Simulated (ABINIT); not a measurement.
CsI, 2 atoms in the cell. Symmetry: Fm-3m, No. 225, cubic system. The conventional cell has a = 7.810 Å, b = 7.810 Å, c = 7.810 Å, α = 90.00°, β = 90.00°, γ = 90.00°. Cs (site symmetry m-3m) has 6 I at 3.91 Å as nearest neighbours. Around I (site symmetry m-3m) lie 6 Cs at 3.91 Å. The cell comes from a database or a generator and needn't be the stable form of this composition.

* Program: ABINIT 10.8.3 (patched build)
* Task: single point
* Functional: LDA
* Potentials or basis: HGH LDA
* Cutoff: 435 eV
* k mesh: 4 × 4 × 4
* Occupations: fermi-dirac, width 0.05 eV
* Spin: spin-orbit coupling, no magnetisation

Potentials or basis: HGH LDA.

The run is started by

```console
$ abinit run.abi > log 2>&1
```

Hardware: 1 thread of Intel(R) Xeon(R) 6975P-C (Granite Rapids), on a shared host.

Question: How long does it take, and how much memory?

Answer: Run time: 16 s on 1 thread of Intel(R) Xeon(R) 6975P-C (Granite Rapids) (shared host), peak memory 0.07 GiB. Counts: scf iterations 10, mpi ranks 1, k points 8, bands 16, plane waves 2477.
